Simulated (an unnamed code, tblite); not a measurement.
LiTaS$_{2}$: GFN1-xTB, run from Python

These are simulated results from tblite 0.8.0, not measurements. The cell began as a database structure and was relaxed with r2SCAN in plane waves (unnamed code). It may be hypothetical. All runs are without spin polarisation.

The symmetry is P6_3/mmc (No. 194, hexagonal); conventional cell a = 3.348 Å, c = 12.916 Å, 15.67 Å³ an atom. Li is surrounded by 6 S at 2.55 Å; Ta is surrounded by 6 S at 2.49 Å; S is surrounded by 3 Ta at 2.49 Å and 3 Li at 2.55 Å.

tblite solves periodic systems at the zone centre alone, so the script builds a cluster of 3×3×1 conventional cells (72 atoms), which folds in a coarse mesh of k points.

run.py reads:

```python
import json
from ase import Atoms
from ase.build import make_supercell
from ase.units import Bohr, GPa, Hartree
from tblite.interface import Calculator

atoms = Atoms(['Li', 'Li', 'Ta', 'Ta', 'S', 'S', 'S', 'S'],
              cell=[[3.348151, 0.0, 0.0], [-1.6740755, 2.89958382, 0.0], [0.0, 0.0, 12.91569665]],
              scaled_positions=[[0.0, 0.0, 0.5], [0.0, 0.0, 0.0], [0.0, 0.0, 0.75], [0.0, 0.0, 0.25], [0.666666667, 0.333333333, 0.628301101], [0.333333333, 0.666666667, 0.371698899], [0.333333333, 0.666666667, 0.128301101], [0.666666667, 0.333333333, 0.871698899]],
              pbc=True)
cluster = make_supercell(atoms, [[3, 0, 0], [0, 3, 0], [0, 0, 1]])
calc = Calculator('GFN1-xTB', cluster.numbers, cluster.positions / Bohr, lattice=cluster.cell[:] / Bohr, periodic=cluster.pbc)
calc.set('temperature', 0.02 / Hartree)
calc.set('max-iter', 150)
res = calc.singlepoint()
levels = res.get('orbital-energies') * Hartree
nv = round(res.get('orbital-occupations').sum() / 2)
cells = len(cluster) // len(atoms)
out = {'energy_per_cell': res.get('energy') * Hartree / cells, 'homo': levels[nv - 1], 'lumo': levels[nv],
       'stress': (-res.get('virial') * Hartree / cluster.get_volume() / GPa).tolist(), 'charges': res.get('charges')[:len(atoms)].tolist(), 'electrons': 2 * nv / cells}
json.dump(out, open('results.json', 'w'))
for key, value in out.items():
    print(key, value)
```

Command: `python run.py`.

The log:

```
------------------------------------------------------------
  cycle        total energy    energy error   density error
------------------------------------------------------------
      1     -180.5777604006  -1.8030352E+02   6.2002835E-01
      2     -174.0062198193   6.5715406E+00   7.4138012E-01
      3     -181.8986003327  -7.8923805E+00   3.0578351E-01
      4     -182.1086693336  -2.1006900E-01   6.6639989E-02
      5     -182.1716833066  -6.3013973E-02   1.4624130E-02
      6     -182.1748420780  -3.1587715E-03   9.5316333E-03
      7     -182.1752317348  -3.8965675E-04   3.2853177E-03
      8     -182.1760807632  -8.4902844E-04   2.7747685E-03
      9     -182.1761955990  -1.1483579E-04   1.3421601E-03
     10     -182.1762277745  -3.2175486E-05   1.3199867E-04
     11     -182.1762280382  -2.6370827E-07   2.7358226E-05
     12     -182.1762280300   8.1853955E-09   3.5496371E-05
     13     -182.1762280514  -2.1374461E-08   1.0497528E-06
------------------------------------------------------------

energy_per_cell -550.8075184411205
homo -8.15522027751163
lumo -7.354449983040406
stress [[-7.780105380725947, -2.1756593006549325e-05, -1.4341114679802502e-06], [-2.1756593006500665e-05, -7.780130367589666, -5.6014286533464804e-06], [-1.4341114678672721e-06, -5.601428653185524e-06, -8.069285707858496]]
charges [0.39903165626465736, 0.3989885348982864, 0.09703396931043023, 0.09695915104923397, -0.24804231947961017, -0.24801044644612866, -0.2479954442468698, -0.2480225955697942]
electrons 36.0
```

The cycle table is in hartree for the whole cluster, and the lines after it are in eV (the energy for one cell). The printed stress is in GPa and positive in compression, and the pressure is its mean diagonal.

GFN1-xTB gives a gap of 0.80 eV. On the same cell, plane-wave PBE (unnamed code, 12×12×2 k points and the special points) gives a gap of 0.73 eV and r2SCAN a gap of 0.86 eV; on shared hosts these took about 11 and 28 core-seconds on the 8-atom cell. Spin-orbit coupling, left out in all these runs, can cut or reorder the gap by tenths of an eV, up to about 1 eV with Pb or Bi. xTB was fitted to molecules, so gaps, charges and pressures of solids can be far off, and the gap also depends on the size of the cluster.

The same script was run on cells scaled at fixed shape and fractional coordinates:

| volume (Å³/atom) | energy (meV/atom) | pressure (GPa, positive in compression) | gap (eV) |
| --- | --- | --- | --- |
| 13.79 | -35.3 | 3.44 | 1.26 |
| 14.73 | -34.0 | -3.39 | 1.12 |
| 15.67 | 0.0 | -7.88 | 0.80 |
| 16.61 | 55.7 | -10.91 | 0.58 |
| 17.55 | 126.4 | -13.06 | 0.43 |

A Birch-Murnaghan fit puts the minimum at 14.22 Å³/atom, 9.3 % below the given cell, with a bulk modulus of 103 GPa at fixed shape.

xTB was fitted mostly to molecules, and a small cluster samples few k points, so gaps, pressures and kinks along a curve can be far from a solid's.

Spin-orbit coupling is left out, which matters wherever the heavy atoms make up the band edges.
